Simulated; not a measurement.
SnS: band structure with PBEsol

The system is SnS.

```
CELL_PARAMETERS angstrom
0.00000 3.26514 3.26514
3.26514 0.00000 3.26514
3.26514 3.26514 0.00000
ATOMIC_POSITIONS crystal
Sn 0.00000 0.00000 0.00000
S 0.25000 0.25000 0.25000
```

Measurements of this composition are mostly on another form, of space group No. 62.

```json
{
  "Program": "unnamed code",
  "Task": "band structure",
  "Functional": "PBEsol",
  "Potentials or basis": "all-electron LAPW, scalar-relativistic",
  "Cutoff": "191 eV (chosen from the basis error)",
  "Basis error allowed": "0.001 eV/atom",
  "k mesh": "7 × 7 × 7",
  "Occupations": "fermi-dirac, width 0.05 eV",
  "Spin": "no spin polarisation"
}
```

The pressure is -1.8 GPa. The band gap on the k mesh is 0.32 eV, indirect (least direct gap 0.74 eV). The band gap along the path is 0.09 eV, indirect (least direct gap 0.68 eV).

Levels at the corners of the path, in eV from the valence-band top:
```
point  band 16  band 17  band 18  band 19  band 20  band 21
    Γ    -2.38    -2.38    -2.38     1.76     1.76     1.76
    X    -3.54    -3.54    -0.59     0.09     4.43     4.43
    W    -3.84    -3.76     0.00     1.92     2.06     4.22
    K    -4.00    -3.34    -0.46     1.25     3.51     3.78
    Γ    -2.38    -2.38    -2.38     1.76     1.76     1.76
    L    -2.86    -2.86    -2.08     2.45     2.45     3.13
    U    -4.00    -3.34    -0.46     1.25     3.51     3.78
    W    -3.84    -3.76     0.00     1.92     2.06     4.22
```

It used 38 s of CPU time on 1 thread of Intel(R) Xeon(R) Processor @ 2.50GHz (Skylake/Cascade Lake), with other jobs on the host, which was overloaded at the time.

Caveat: spin-orbit coupling is left out, which moves the levels of the heavy elements; the mesh misses the band edges, which the band path finds closer together.
